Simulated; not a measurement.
Input and command of a calculation (plane waves; scalar-relativistic PAW potentials unless the input names others):

```yaml
crystal:
  lattice:
    - [2.146301239, 1.2391675981, 3.6203769985]
    - [-2.146301239, 1.2391675981, 3.6203769985]
    - [0.0, -2.4783351962, 3.6203769986]
  atoms:
    - { symbol: Sb, position: [0.2377700137, 0.2377700137, 0.2377700137] }
    - { symbol: Sb, position: [0.7622299863, 0.7622299863, 0.7622299863] }
basis:
  ecutwfc: 420
kpoints:
  mp_grid: { grid: [12, 12, 12] }
hamiltonian:
  xc: pbe
  dispersion: d3bj
scf:
  occupations: { method: gaussian, width: 0.1 }
  max_iter: 50
output:
  forces: true
  eigenvalues: true
  stress: true
total_charge: 0.5
```

```bash
dft run input.yaml --threads 1 --pin off --max-ram 2560MiB --backend cpu --events-out ev --progress --plain --runs-dir out
```

Abridged log:
```
Basis set: ecut = 420 eV, 1135 PW (Γ), exchange–correlation on 60×60×60 points (8 copies of the dense FFT grid, shifted against one another)
Bands: 19, of which v1, the nominal top of the filled ones, is band 15 counted from 1 (14 counted from 0)
Symmetry: 12 space group operations
k-points: 189 of 1728
SCF iter   1: F=—  HF=-12975.493686 eV  |F-HF|=—  |Δ(HF+E_count)|=         —  Δρ=4.24e-2  dr2=9.00e-1  ethr=1.77e-3  ⟨swp⟩=6.0  Hψ=18103  notcnv=0
SCF iter   2: F=—  HF=-12975.131595 eV  |F-HF|=—  |Δ(HF+E_count)|=   3.62e-1  Δρ=1.98e-2  dr2=2.52e-1  ethr=1.77e-3  ⟨swp⟩=3.0  Hψ=8605  notcnv=0  defer=10
SCF iter   3: F=—  HF=-12975.005509 eV  |F-HF|=—  |Δ(HF+E_count)|=   1.26e-1  Δρ=4.21e-3  dr2=1.83e-2  ethr=8.54e-4  ⟨swp⟩=2.0  Hψ=7171  notcnv=0  defer=10
SCF iter   4: F=—  HF=-12974.997603 eV  |F-HF|=—  |Δ(HF+E_count)|=   7.91e-3  Δρ=1.18e-3  dr2=1.04e-3  ethr=6.21e-5  ⟨swp⟩=3.0  Hψ=6405  notcnv=0  defer=10
SCF iter   5: F=—  HF=-12974.997644 eV  |F-HF|=—  |Δ(HF+E_count)|=   4.10e-5  Δρ=3.37e-4  dr2=7.58e-5  ethr=3.51e-6  ⟨swp⟩=2.0  Hψ=4365  notcnv=0  defer=10
SCF iter   6: F=—  HF=-12974.997722 eV  |F-HF|=—  |Δ(HF+E_count)|=   7.83e-5  Δρ=7.68e-5  dr2=3.56e-6  ethr=2.57e-7  ⟨swp⟩=2.3  Hψ=5036  notcnv=0  defer=10
SCF iter   7: F=—  HF=-12974.997728 eV  |F-HF|=—  |Δ(HF+E_count)|=   5.72e-6  Δρ=1.62e-5  dr2=1.37e-7  ethr=1.21e-8  ⟨swp⟩=2.3  Hψ=6140  notcnv=0  defer=10
SCF iter   8: F=-12974.997728 eV  HF=-12974.997728 eV  |F-HF|=1.19e-8  |Δ(HF+E_count)|=   2.04e-7  Δρ=5.32e-6  dr2=1.33e-8  ethr=3.39e-10  ⟨swp⟩=7.1  Hψ=17191  notcnv=0
SCF 1 converged in 8 iterations: F = -12974.997728 eV  dr2 = 1.33e-8
SCF converged after 8 iterations
Free energy (F): -12974.997728 eV
Harris-Foulkes:  -12974.997728 eV  (|F-HF|=1.19e-8)
Internal energy: -12974.992239 eV  (E = F + TS)
E sigma→0 (E₀):  -12974.994984 eV
Entropy (-TS):   -0.005489 eV (-2.744 meV/atom)
Fermi energy:    9.954389 eV
  E_disp       = -0.990027  (pairwise vdW)
--- Forces (eV/Å), atoms counted from 1 ---
  atom   1  Sb     0.00000000     0.00000000     0.09871189
  atom   2  Sb     0.00000000     0.00000000    -0.09871189
--- Stress (GPa, compression-positive) ---
        0.094542       0.000000       0.000000
        0.000000       0.094542       0.000000
        0.000000       0.000000       1.872193
  P = ⅓ Tr σ = 0.6871 GPa (6.871 kbar)
```

Task: What should be changed?

Result: The fault is a net charge on a solid that should be neutral, 0.5 electrons a cell too few, offset by a uniform background, so that energy and pressure hang on that convention (total_charge: not typed → 0.5, the first being the value of the sound run). Setting it back cures it. The run converged all the same, with a total energy on another zero, pressure 0.69 GPa (with the neutralising background of the charged cell), largest force 0.099 eV/Å, no gap on the mesh, so convergence alone doesn't show that an input is right. A reference run on usual settings, whose relaxation ended at this geometry, converged, and the end of its own relaxation has pressure 1.43 GPa, largest force 0.007 eV/Å, no gap on the mesh (its cell was held, or driven to that pressure on purpose).

It took 8.8 s on 1 thread of Arm Neoverse V2 (shared host), peak memory 0.43 GiB.